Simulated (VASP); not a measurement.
Crystal: InBi.

```
In Bi
1.0
     4.95890    0.00000    0.00000
     0.00000    4.95890    0.00000
     0.00000    0.00000    4.83960
In Bi
2 2
Direct
  0.00000 0.00000 0.00000
  0.50000 0.50000 0.00000
  0.00000 0.50000 0.39180
  0.50000 0.00000 0.60820
```

* Program: VASP 6.6.1
* Task: relaxation of cell and atoms
* Functional: PBEsol
* Potentials or basis: VASP PAW PBE potentials, release 64 (In_d, Bi_d)
* Cutoff: 600 eV
* k mesh: 8 × 8 × 8
* Occupations: methfessel-paxton, width 0.1 eV
* Spin: no spin polarisation

At the start: pressure -0.7 GPa; volume 29.75 Å³/atom.

Where does the relaxation end?

Over 14 steps the energy falls by 3.3 meV/atom and the volume is 29.21 Å³/atom (-1.8 %); space group P4/nmm (No. 129, to 0.05 Å).

The path:
```csv
step,energy change (eV),largest force (eV/Å),pressure (GPa),volume (Å³)
1,0.0000,0.1048,-0.68,119.01
2,-0.0070,0.1285,0.22,116.84
3,-0.0070,0.1285,0.24,116.76
4,-0.0104,0.0882,0.15,116.89
5,-0.0121,0.0461,0.04,117.05
6,-0.0123,0.0338,0.02,117.10
7,-0.0123,0.0306,0.01,117.11
8,-0.0125,0.0253,-0.05,117.17
9,-0.0127,0.0110,-0.18,117.32
10,-0.0128,0.0101,-0.15,117.28
11,-0.0129,0.0081,-0.11,117.15
12,-0.0130,0.0051,-0.04,116.91
13,-0.0130,0.0072,-0.04,116.89
14,-0.0131,0.0098,-0.01,116.83
```

Final structure:
```cif
data_structure
_symmetry_space_group_name_H-M 'P 1'
_symmetry_Int_Tables_number 1
_cell_length_a 4.8976
_cell_length_b 4.8976
_cell_length_c 4.8707
_cell_angle_alpha 90.000
_cell_angle_beta 90.000
_cell_angle_gamma 90.000
_cell_volume 116.83
loop_
_atom_site_label
_atom_site_type_symbol
_atom_site_fract_x
_atom_site_fract_y
_atom_site_fract_z
_atom_site_occupancy
In1 In 0.00000 0.00000 0.00000 1
In2 In 0.50000 0.50000 0.00000 1
Bi1 Bi 0.00000 0.50000 0.39993 1
Bi2 Bi 0.50000 0.00000 0.60007 1
```

Caveat: the PAW data sets were made with another functional, which shifts forces and pressure a little.

Run time: the PBEsol cell relaxation behind this (4 atoms in its input) took 22 min of wall time on one MPI rank of Intel Xeon Platinum 8559C (Emerald Rapids). Launch command: `mpirun -np 1 vasp_std > vasp.out`. The host was shared with other jobs, which can slow a run.
